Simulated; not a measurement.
**Calculated electrostatic potentials at the O nuclei for LiSbWO6**

Cell: an entry of the Crystallography Open Database (COD), ions relaxed with PBE at fixed cell.

Space group Pbcn (No. 60); a = 4.6664, b = 17.4435, c = 4.9941 Å.

```
site  Wyckoff  site symmetry       x       y       z
  Li       4c            .2.  0.0000  0.0504  0.2500
  Sb       4c            .2.  0.0000  0.7178  0.2500
   W       4c            .2.  0.0000  0.3999  0.2500
 O13       8d              1  0.2101  0.3660  0.5588
 O21       8d              1  0.2454  0.0400  0.6030
 O29       8d              1  0.2557  0.2051  0.5787
```

One atom of each set is listed.

Computed with an electronic-structure code: DFT, PBE, plane waves and PAW, scalar-relativistic, 420 eV cutoff, Γ-centred 5×2×5 k-points, Fermi–Dirac smearing 0.02 eV.

The potential at a nucleus is that of all electrons and the other nuclei. A higher potential binds the core electrons more strongly, so differences between sites of one element are the initial-state part of core-level shifts.

(1) Rank the O sites by the potential at the nucleus, lowest first, and give each against the lowest.
A. O29: 2 Sb at 1.99–2.01 Å, 1 W at 2.32 Å
B. O13: 1 W at 1.92 Å, 1 Sb at 2.00 Å, 1 Li at 2.21 Å
C. O21: 1 W at 1.75 Å, 2 Li at 2.08–2.11 Å

Answers

(1) C (0.00 V), B (0.43 V), A (0.92 V).

At this cell the PBE pressure is 5 GPa, with principal stresses up to 5 GPa in size, so it isn't the equilibrium cell of PBE.

Time and hardware: the run behind this (36 atoms in its input) took 7.1 min of wall time on one thread of Arm Neoverse V2. Command: `dft run input.yaml --threads 1 --pin off --max-ram 3072MiB --backend cpu --events-out ev --progress --plain --runs-dir out`. The host was shared, and the program was a development build.
